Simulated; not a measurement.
**Polymorphs of RbSb2**

Level of theory: DFT PBE+D3(BJ), scalar-relativistic, plane waves, PAW. All cells share a 420 eV cutoff and Γ-centred k meshes spaced at most about 0.3 Å⁻¹ (about 0.25 or finer for metals, 2π included). No spin polarisation.

The zero of energy is the elements' standard structures at the same level; no fitted shifts are applied.

These are static total energies at zero pressure. Only the structures computed here compete, so a lower one can exist. For metals, differences of a few meV/atom aren't resolved. These runs have no spin–orbit coupling, which can matter for Sb. Kohn–Sham gaps at this level usually fall short of measured ones. The missing spin–orbit coupling can work the other way here.

Invented guesses and database cells were relaxed alike, and ends that match in structure were merged. ΔE counts from the first row. Coordination counts Sb atoms around Rb (those within 1.25 times the shortest such distance or 1.15 times the sum of covalent radii; a plus sign parts nearer from farther groups). The ends were matched against large subsets of the Crystallography Open Database and the Materials Project, so a missing match doesn't prove that a structure is unreported.

```csv
#,reached from,type and space group,atoms,Å³/atom,coordination,ΔE (meV/atom),gap on mesh (eV),in databases
1,a Materials Project cell,C2/m (No. 12),6,39.4,Rb 8+1,0,0.36,Materials Project
2,sheets of the YSe2 type stacked in turn,P6_3mc (No. 186),6,40.5,Rb 7+3,96,0.00,no match
3,"close-packed anion layers stacked AB, repeated with a shift to C",R-3m (No. 166),3,41.0,Rb 8,104,0.00,no match
```

The lowest: Space group C2/m (No. 12), monoclinic, a = 13.850 Å, b = 4.160 Å, c = 8.468 Å, β = 104.2°. Rb is surrounded by 8 Sb at 3.77–3.88 Å, 2 Rb at 4.16 Å and 1 Sb at 4.36 Å; Sb on its first site is surrounded by 2 Sb at 2.85 Å and 5 Rb at 3.77–3.82 Å; Sb on its second site has 3 Sb at 2.85 Å, 3 Rb at 3.81–3.88 Å, 4 Sb at 4.16–4.28 Å and 1 Rb at 4.36 Å. Its energy over the elements is −0.262 eV/atom. Whether it is stable depends on the other phases of the system, which aren't compared here. Materials Project cells can be hypothetical, and an observed structure of this formula, if there is one, may be missing.

```
Rb Sb
1.0
     6.92484   -2.07995    0.00000
     6.92484    2.07995    0.00000
    -2.08401    0.00000    8.20788
Rb Sb
2 4
Cartesian
  10.9060 0.0000 2.4632
  0.8596 0.0000 5.7447
  7.1426 0.0000 2.6109
  10.6467 0.0000 7.3253
  1.1190 0.0000 0.8826
  4.6231 0.0000 5.5970
```

The second: Space group P6_3mc (No. 186), hexagonal, a = 4.721 Å, c = 12.584 Å. Rb is surrounded by 7 Sb at 3.68–3.83 Å, 3 Sb at 4.52 Å and 6 Rb at 4.72 Å; around Sb on its first site lie 3 Sb at 2.95 Å and 4 Rb at 3.68–3.81 Å; Sb on its second site is surrounded by 3 Sb at 2.95 Å, 3 Rb at 3.83 Å and 3 Rb at 4.52 Å. Counting Sb atoms around Rb, the first has Rb 8+1 and the second has Rb 7+3. The first holds Sb–Sb chains (shortest 2.85 Å); the second holds Sb–Sb nets (shortest 2.95 Å). Cells relaxed within their symmetry can be saddle points. Some structure types and database cells were kept out of the candidates from the start, so a known form may be missing.
